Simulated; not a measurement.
## Property card for TaMo

The calculation used DFT r2SCAN, scalar-relativistic, plane waves, PAW.

Settings: cutoff 500 eV, Γ-centred mesh 16×16×10 on the computed 2-atom cell, Gaussian smearing of 0.10 eV; no spin polarisation.

The structure is relaxed at this level of theory with its symmetry kept. Whether it is the stable form of this composition wasn't checked.

```cif
data_structure
_symmetry_space_group_name_H-M 'Cmmm'
_symmetry_Int_Tables_number 65
_cell_length_a 3.2229
_cell_length_b 4.6523
_cell_length_c 4.4526
_cell_angle_alpha 90.000
_cell_angle_beta 90.000
_cell_angle_gamma 90.000
_cell_volume 66.76
loop_
_atom_site_label
_atom_site_type_symbol
_atom_site_symmetry_multiplicity
_atom_site_Wyckoff_symbol
_atom_site_fract_x
_atom_site_fract_y
_atom_site_fract_z
_atom_site_occupancy
Ta1 Ta 2 c 0.50000 0.00000 0.50000 1
Mo1 Mo 2 a 0.00000 0.00000 0.00000 1
```

- Space group: Cmmm (No. 65)
- Volume per atom: 16.69 Å³
- Formation energy from the elements' standard states (uncorrected): -0.106 eV/atom
- Generalised Kohn–Sham band gap: none (metal)
- Density of states at the Fermi level: 1.47 states/eV per cell
- Löwdin character within 0.5 eV of the Fermi level: Ta 5d 46 %, Mo 4d 37 %, unprojected 7 %
- Bulk modulus: 233 GPa
- Its pressure derivative: 4.2
- Bader charges (e): Ta (1 in the cell) 0.34, Mo (1 in the cell) -0.34

Spin-orbit coupling is left out, which matters for the bands of heavy elements.

Time and hardware: 8 of the runs behind this needed 8.1 s to 2.3 min of wall time each (median 1.7 min), on one thread (processor not recorded). Of these: r2SCAN single point, 98 s; r2SCAN fixed-volume relaxation (4 runs), 1.7 to 2.3 min each; r2SCAN cell relaxation, 2.3 min. This isn't a like-for-like benchmark. The program was a development build.
